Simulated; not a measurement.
## TiAu: the effect of functional

TiAu:

```
Au Ti
1.0
     2.98648    0.00000    0.00000
    -1.49324    2.58636    0.00000
     0.00000    0.00000    4.55402
Au Ti
1 1
Direct
  0.33333 0.66667 0.50000
  0.00000 0.00000 0.00000
```

Measurements of this composition are mostly on another form, of space group No. 51.

Alike in all runs:

| Item | Value |
| --- | --- |
| Program | unnamed code |
| Task | band structure |
| Potentials or basis | built-in PAW |
| k mesh | 6 × 6 × 4 |
| Occupations | fermi-dirac, width 0.05 eV |
| Spin | no spin polarisation |

| functional | cutoff | pressure (GPa) |
| --- | --- | --- |
| LDA | 420 eV (not typed: the program's choice for these potentials) | -11.3 |
| PBEsol | 420 eV (not typed: the program's choice for these potentials) | -7.2 |
| r2SCAN | 500 eV (not typed: the program's choice for these potentials) | ? |

What does the run with functional r2SCAN give?

Pressure -3.5 GPa.

Caveats: all runs use coarse meshes; the PAW data sets come from PBE, with cores solved anew for the run's functional, which leaves a small shift of forces and pressure.

Wall-clock times with 2 atoms in the input: PBEsol band structure, 3.9 s; LDA band structure, 5.1 s; r2SCAN band structure, 6.7 s. They ran on 2 threads of Arm Neoverse V1. The times give a sense of scale, and aren't a controlled comparison. The hosts were shared, so the times are rough. The program was a development build.
